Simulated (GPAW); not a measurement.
Input of a GPAW 26.7.0 run:

The input run.py:

```python
from ase import Atoms
from ase.eos import EquationOfState
from ase.io import Trajectory
from ase.units import GPa
from gpaw import GPAW, PW, setup_paths

setup_paths.insert(0, '.')

atoms = Atoms(['I', 'Ag'],
              cell=[[0.0, 3.0845, 3.0845],
                    [3.0845, 0.0, 3.0845],
                    [3.0845, 3.0845, 0.0]],
              scaled_positions=[[0.5, 0.5, 0.5],
                                [0.0, 0.0, 0.0]],
              pbc=True)

traj = Trajectory('eos.traj', 'w')
volumes, energies = [], []
for x in [0.94, 0.96, 0.98, 1.0, 1.02, 1.04, 1.06]:
    a = atoms.copy()
    a.set_cell(atoms.cell * x**(1 / 3), scale_atoms=True)
    calc = GPAW(mode=PW(600),
                xc='PBEsol',
                kpts={'size': (8, 8, 8), 'gamma': True},
                occupations={'name': 'fermi-dirac', 'width': 0.05},
                nbands=23,
                convergence={'density': 1e-05, 'energy': 1e-05},
                maxiter=150,
                txt=f'eos-{x:.2f}.txt')
    a.calc = calc
    energies.append(a.get_potential_energy(force_consistent=True))
    volumes.append(a.get_volume())
    p = -a.get_stress()[:3].mean() / GPa
    calc.write(f'eos-{x:.2f}.gpw')
    traj.write(a)
    print(f'{x:.2f} {volumes[-1]:10.4f} A^3 {energies[-1]:14.6f} eV {p:9.3f} GPa', flush=True)

v0, e0, B = EquationOfState(volumes, energies, eos='birchmurnaghan').fit()
print(f'V0 = {v0:.4f} A^3, E0 = {e0:.6f} eV, B0 = {B / GPa:.2f} GPa')
```

Potentials or basis: PAW data sets generated in the run's folder for this functional, pw.

Command:

```console
$ gpaw-setup -f PBEsol Ag I
$ OMP_NUM_THREADS=1 python run.py
```

Q: Estimate the equilibrium volume.

A: 26.97 Å³/atom (rough: see the caveat).

Q: What does it give for the bulk modulus?

A: 46 GPa (rough).

Energy against volume, from the lowest point:
```csv
volume (Å³/atom),energy (meV/atom)
27.586,0.00
28.173,5.10
28.759,12.99
29.346,23.32
29.933,35.75
30.520,49.99
31.107,65.89
```

Caveat: the minimum lies near or beyond the end of the volumes run. Spin-orbit coupling is left out, which matters for the levels of I.

A run of the PBEsol equation of state behind this (2 atoms in its input) took 3.9 min on one thread of Arm Neoverse N1. The host was shared with other jobs, which can slow a run.
